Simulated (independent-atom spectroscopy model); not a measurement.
Calculated thin-foil intensities (RBEB ionisation, xraylib yields and rates) for an ideal detector. Only a fixed set of main lines is modelled (Kα, Kβ; from Sc Lℓ, Lη, Lα, Lβ1-4,6,15, Lγ1-3; from Gd Mα and Mβ, which are rough), and Siegbahn partners within 80 eV are merged at their weighted mean. Lines under 0.5 % are left out. Conditions: 200 keV beam, spectrum up to 10 keV.

Task: Which composition gives this spectrum?

```csv
energy (keV),relative intensity
1.239,63.7
1.272,24.7
3.335,3.6
3.606,1.2
3.768,96.1
4.029,43.3
4.101,17.8
4.173,0.76
4.302,12.8
4.572,5.9
4.829,3.7
5.546,4.2
6.269,100.0
6.284,1.2
6.940,8.6
6.977,44.3
7.097,12.1
7.116,0.98
7.367,16.9
8.105,7.7
8.413,5.0
```

In this model the signal per atom, relative to the largest, is 1.00 for the peak at 6.269, 0.961 for the peak at 3.768.

A. TbTe₂
B. TbTe
C. Tb₂Te₃
D. TbTe₃

Result: B. Assignments: 1.239 Tb Mα1,2, 1.272 Tb Mβ, 3.335 Te Lℓ, 3.606 Te Lη, 3.768 Te Lα1,2, 4.029 Te Lβ1, 4.101 Te Lβ3,4, 4.173 Te Lβ6, 4.302 Te Lβ2,15, 4.572 Te Lγ1, 4.829 Te Lγ2,3, 5.546 Tb Lℓ, 6.269 Tb Lα1,2, 6.284 Tb Lη, 6.940 Tb Lβ4, 6.977 Tb Lβ1, 7.097 Tb Lβ3, 7.116 Tb Lβ6, 7.367 Tb Lβ2,15, 8.105 Tb Lγ1, 8.413 Tb Lγ2,3. Intensity over signal per atom gives Tb 100.0/1.00 ≈ 100, Te 96.1/0.961 ≈ 100, in the ratio 1 : 1.
